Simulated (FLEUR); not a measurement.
Input of a FLEUR MaX-R8.1 (patched build s14) run:

The input inp.xml:

```xml
<?xml version="1.0" encoding="UTF-8" standalone="no"?>
<fleurInput fleurInputVersion="0.39">
   <comment>
      MnPd                                                                                                
   </comment>
   <calculationSetup>
      <cutoffs Kmax="4.1" Gmax="12.7" GmaxXC="12.7" numbands="0"/>
      <scfLoop itmax="60" minDistance="0.00001" maxIterBroyd="15" imix="Anderson" alpha="0.05" precondParam="0.0" spinf="2.0"/>
      <coreElectrons ctail="T" frcor="F" kcrel="0" coretail_lmax="0"/>
      <xcFunctional name="pbe" relativisticCorrections="F"/>
      <magnetism jspins="2"/>
      <soc l_soc="F" theta="0.0" phi="0.0" spav="F"/>
      <expertModes spex="0" secvar="F"/>
      <geometryOptimization l_f="T" forcealpha="1.0" forcemix="BFGS" epsdisp="0.0005" epsforce="0.0002"/>
      <ldaU l_linMix="F" mixParam="0.05" spinf="1.0"/>
   </calculationSetup>
   <cell>
      <bzIntegration valenceElectrons="33.0" mode="hist" fermiSmearingEnergy="0.00183747">
         <kPointListSelection listName="default-1"/>
         <!-- k-points included here -->
         <xi:include xmlns:xi="http://www.w3.org/2001/XInclude" href="kpts.xml"> </xi:include>
      </bzIntegration>
      <!-- symmetry operations included here -->
      <xi:include xmlns:xi="http://www.w3.org/2001/XInclude" href="sym.xml"> </xi:include>
      <bulkLattice scale="1.0">
         <bravaisMatrix>
            <row-1>    5.8772846144496649     0.0000000000000000     0.0000000000000000</row-1>
            <row-2>    0.0000000000000000     5.8772846144496649     0.0000000000000000</row-2>
            <row-3>    0.0000000000000000     0.0000000000000000     5.8772846144496649</row-3>
         </bravaisMatrix>
      </bulkLattice>
   </cell>
   <atomSpecies>
      <species name="Palladium (Pd)" element="Pd" atomicNumber="46">
         <mtSphere radius="2.47" gridPoints="813" logIncrement="0.016"/>
         <atomicCutoffs lmax="10" lnonsphr="8"/>
         <electronConfig flipSpins="F">
            <coreConfig>(1s1/2) (2s1/2) (2p1/2) (2p3/2) (3s1/2) (3p1/2) (3p3/2) (3d3/2) (3d5/2)</coreConfig>
            <valenceConfig>(4s1/2) (4p1/2) (4p3/2) (5s1/2) (4d3/2) (4d5/2)</valenceConfig>
            <stateOccupation state="(5s1/2)" spinUp="0.500000" spinDown="0.500000"/>
            <stateOccupation state="(4d3/2)" spinUp="1.800000" spinDown="1.800000"/>
            <stateOccupation state="(4d5/2)" spinUp="2.700000" spinDown="2.700000"/>
         </electronConfig>
         <energyParameters s="5" p="5" d="4" f="4"/>
         <lo type="SCLO" l="0" n="4" eDeriv="0"/>
         <lo type="SCLO" l="1" n="4" eDeriv="0"/>
         <lo type="SCLO" l="1" n="4" eDeriv="1"/>
         <lo type="SCLO" l="2" n="4" eDeriv="2"/>
         <lo type="SCLO" l="3" n="4" eDeriv="2"/>
      </species>
      <species name="Manganese 4.000" element="Mn" atomicNumber="25">
         <mtSphere radius="2.1" gridPoints="691" logIncrement="0.017"/>
         <atomicCutoffs lmax="8" lnonsphr="6"/>
         <electronConfig flipSpins="F">
            <coreConfig>(1s1/2) (2s1/2) (2p1/2) (2p3/2)</coreConfig>
            <valenceConfig>(3s1/2) (3p1/2) (3p3/2) (4s1/2) (3d3/2) (3d5/2)</valenceConfig>
            <stateOccupation state="(3d3/2)" spinUp="1.5" spinDown="0.5"/>
            <stateOccupation state="(3d5/2)" spinUp="3.0" spinDown="0.0"/>
         </electronConfig>
         <energyParameters s="4" p="4" d="3" f="4"/>
         <lo type="SCLO" l="0" n="3" eDeriv="0"/>
         <lo type="SCLO" l="1" n="3" eDeriv="0"/>
         <lo type="SCLO" l="1" n="3" eDeriv="1"/>
         <lo type="SCLO" l="2" n="3" eDeriv="2"/>
         <lo type="SCLO" l="3" n="4" eDeriv="2"/>
      </species>
   </atomSpecies>
   <atomGroups>
      <atomGroup species="Palladium (Pd)">
         <relPos label="                   1">-.4953680000 .4976120000 .4901660000</relPos>
         <force calculate="T" relaxXYZ="TTT"/>
      </atomGroup>
      <atomGroup species="Manganese 4.000">
         <relPos label="                   2">.0154870000 -.0235570000 .0098110000</relPos>
         <force calculate="T" relaxXYZ="TTT"/>
      </atomGroup>
   </atomGroups>
   <output dos="F" band="F" slice="F">
      <checks vchk="F" cdinf="F"/>
      <bandDOS minEnergy="-.5*Htr" maxEnergy="0.5*Htr" sigma="0.015" storeEVData="T"/>
      <vacuumDOS vacdos="F" integ="F" star="F" nstars="0" locx1="0.0" locy1="0.0" locx2="0.0" locy2="0.0" nstm="0" tworkf="0.0"/>
      <unfoldingBand unfoldBand="F" supercellX="1" supercellY="1" supercellZ="1"/>
      <plotting iplot="0" polar="F">
         <plot TwoD="T" vec1="  1.0  0.0  0.0" vec2="  0.0  1.0  0.0" vec3="  0.0  0.0  1.0" zero="  0.0  0.0  0.0" file="plot"/>
      </plotting>
      <chargeDensitySlicing numkpt="0" minEigenval="0.0" maxEigenval="0.0" nnne="0" pallst="F"/>
      <specialOutput eonly="F"/>
      <magneticCircularDichroism mcd="F" energyLo="-10.0" energyUp="0.0"/>
   </output>
  <!-- We include the file relax.xml here to enable relaxations (see documentation) -->
  <xi:include xmlns:xi="http://www.w3.org/2001/XInclude" href="relax.xml"> <xi:fallback/> </xi:include>
</fleurInput>
```

Contents of crystal.txt:

```
MnPd
&input cartesian=F /
3.1101250800  0.0000000000  0.0000000000
0.0000000000  3.1101250800  0.0000000000
0.0000000000  0.0000000000  3.1101250800
1.8897261246
1.0 1.0 1.0

2
46 0.5046320000  0.4976120000  0.4901660000
25 0.0154870000  -0.0235570000  0.0098110000 : 4.000

&kpt div1=9 div2=9 div3=9 gamma=T /
```

Potentials or basis: all-electron, FLAPW.

Command:

```sh
$ inpgen -f crystal.txt -profile fastHighL
$ # inp.xml edited to the form shown
$ fleur
```

Q: Estimate the band gap on the k mesh.

A: None (metal or under the smearing width).

Q: What does it give for the site moments?

A: Pd +0.33; Mn +3.78 μB.

Q: What does it give for the largest force?

A: 0.515 eV/Å.

Q: Estimate the net moment.

A: 4.35 μB per cell.

Forces in eV/Å, atoms in the order of the input:
```
Pd   0.183 -0.353  0.328
Mn  -0.182  0.352 -0.328
```

Timing: the PBE single point behind this (2 atoms in its input) took 32 min on one thread of Intel Xeon 6975P-C (Granite Rapids). Command: `inpgen -f crystal.txt -profile fastHighL; fleur`. The host was shared, so the time is rough.
